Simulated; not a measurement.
**Li2H2SO5: Field gradients at the nuclei**

The cell is a computed structure from the Materials Project (it need not be an observed phase), atoms as given.

```cif
data_Li2H2SO5
_symmetry_space_group_name_H-M 'P2_1'
_symmetry_Int_Tables_number 4
_cell_length_a 5.5559
_cell_length_b 4.9040
_cell_length_c 8.2696
_cell_angle_alpha 90.000
_cell_angle_beta 107.108
_cell_angle_gamma 90.000
loop_
_atom_site_label
_atom_site_type_symbol
_atom_site_symmetry_multiplicity
_atom_site_Wyckoff_symbol
_atom_site_fract_x
_atom_site_fract_y
_atom_site_fract_z
Li1 Li 2 a 0.4397 0.0106 0.6051
Li2 Li 2 a 0.3033 0.5010 0.9932
H5 H 2 a 0.0049 0.3665 0.4404
H6 H 2 a 0.9697 0.6145 0.3095
S S 2 a 0.7067 0.4974 0.7915
O11 O 2 a 0.5648 0.3874 0.6216
O13 O 2 a 0.0871 0.0370 0.5982
O14 O 2 a 0.3990 0.8761 0.0780
O15 O 2 a 0.6731 0.7997 0.7903
O19 O 2 a 0.9764 0.4247 0.8286
```

One atom of each set is listed.

Method: Kohn–Sham DFT, r2SCAN, plane waves and PAW, scalar-relativistic, 500 eV cutoff, Γ-centred 4×4×3 k-points, Fermi–Dirac smearing 0.02 eV.

V_zz is the principal component of the electric field gradient with the largest magnitude, η = (V_xx − V_yy)/V_zz and C_Q = eQV_zz/h.

⁷Li: I = 3/2, Q = -40.10 mb; ²H: I = 1, Q = 2.858 mb; ³³S: I = 3/2, Q = -69.40 mb; 17O: I = 5/2, Q = -25.58 mb. Nuclear quadrupole moments: year-2017 set (Pyykkö).

```csv
site,atoms,first shell,V_zz (10²¹ V/m²),η,C_Q (MHz)
Li1,2,4 O at 1.95–1.98 Å; also 2 O at 3.08–3.13 Å,-0.050,0.85,0.048
Li2,2,4 O at 1.96–2.01 Å; also 2 O at 3.15–3.20 Å,-0.063,0.23,0.061
H5,2,1 O at 0.98 Å; also 1 O at 2.04 Å,3.56,0.12,0.246
H6,2,1 O at 0.98 Å; also 1 O at 1.98 Å,3.50,0.11,0.242
S,2,4 O at 1.48–1.50 Å,-0.70,0.18,1.17
O11,2,"1 S at 1.49 Å, 2 Li at 1.96 Å; also 1 Li at 3.13 Å",14.21,0.11,-8.79
O13,2,"2 H at 0.98 Å, 1 Li at 1.95 Å; also 1 H at 2.04 Å",-14.23,0.85,8.80
O14,2,"1 S at 1.50 Å, 2 Li at 1.98–2.01 Å; also 2 Li at 3.08–3.15 Å",14.14,0.07,-8.75
O15,2,"1 S at 1.49 Å, 2 Li at 1.98–2.01 Å",14.13,0.09,-8.74
O19,2,"1 S at 1.48 Å, 1 Li at 1.96 Å; also 1 H at 1.98 Å, 1 Li at 3.20 Å",14.00,0.09,-8.66
```

At O11, O14 and O15 V_zz points along its shortest bond, to S (within 2°) in each case. At H5 and H6 V_zz points along its bond to O (within 1°) in each case. At O19 V_zz points along the shorter of its two bonds, to S (within 1°).

The largest force is 0.6 eV/Å, so the atoms aren't at the calculated equilibrium and relaxing them would move these values. With these PAW files V_zz is typically within 2 to 3 % of all-electron values, but misses above 10 % occur on Li. The lattice is static: at room temperature water may turn and average the couplings of its hydrogen.

Timing: the run behind this (20 atoms in its input) needed 72 s of wall time on one thread of Arm Neoverse V2. Command: `dft run input.yaml --threads 1 --pin off --max-ram 2560MiB --backend cpu --events-out ev --progress --plain --runs-dir out`. The host was shared, and the program was a development build.
